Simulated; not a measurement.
Crystal: PIr2.

```
CELL_PARAMETERS angstrom
0.00000 2.76750 2.76750
2.76750 0.00000 2.76750
2.76750 2.76750 0.00000
ATOMIC_POSITIONS crystal
Ir 0.75000 0.75000 0.75000
Ir 0.25000 0.25000 0.25000
P 0.00000 0.00000 0.00000
```

| Item | Value |
| --- | --- |
| Program | unnamed code |
| Task | relaxation of cell and atoms |
| Functional | PBEsol |
| Dispersion | D3(BJ) |
| Potentials or basis | built-in PAW |
| Cutoff | 420 eV (not typed: the program's choice for these potentials) |
| k mesh | 8 × 8 × 8 |
| Occupations | fermi-dirac, width 0.05 eV |
| Spin | no spin polarisation |

At the start: volume 14.13 Å³/atom.

**Question.** How do energy, volume and symmetry change on relaxing?

**Answer.** It ends after 5 steps and the volume is 13.80 Å³/atom (-2.3 %); space group Fm-3m (No. 225, to 0.05 Å).

The path:
| step | energy change (eV) | largest force (eV/Å) | volume (Å³) |
| --- | --- | --- | --- |
| 1 | 0.0000 | 0.0000 | 42.39 |
| 2 | -0.0197 | 0.0000 | 41.04 |
| 3 | -0.0230 | 0.0000 | 41.43 |
| 4 | -0.0231 | 0.0000 | 41.41 |
| 5 | -0.0226 | 0.0000 | 41.41 |

Final structure:
```cif
data_structure
_symmetry_space_group_name_H-M 'P 1'
_symmetry_Int_Tables_number 1
_cell_length_a 3.8833
_cell_length_b 3.8833
_cell_length_c 3.8833
_cell_angle_alpha 60.000
_cell_angle_beta 60.000
_cell_angle_gamma 60.000
_cell_volume 41.41
loop_
_atom_site_label
_atom_site_type_symbol
_atom_site_fract_x
_atom_site_fract_y
_atom_site_fract_z
_atom_site_occupancy
Ir1 Ir 0.75000 0.75000 0.75000 1
Ir2 Ir 0.25000 0.25000 0.25000 1
P1 P 0.00000 0.00000 0.00000 1
```

Caveat: the plane-wave basis is chosen anew once the cell has moved, so the energies of steps on either side of that aren't comparable; the PAW data sets come from PBE, with cores solved anew for the run's functional, which leaves a small shift of forces and pressure.

Timing: the PBEsol+D3(BJ) cell relaxation behind this (3 atoms in its input) took 1.7 s on 2 threads of AMD EPYC 9R45 (Zen 5), with a peak memory of 0.4 GiB. The command was `dft run input.yaml --threads 2 --pin off --max-ram 5632MiB --backend cpu --events-out ev --progress --plain --runs-dir out`. The host was shared with other jobs. The program was a development build.
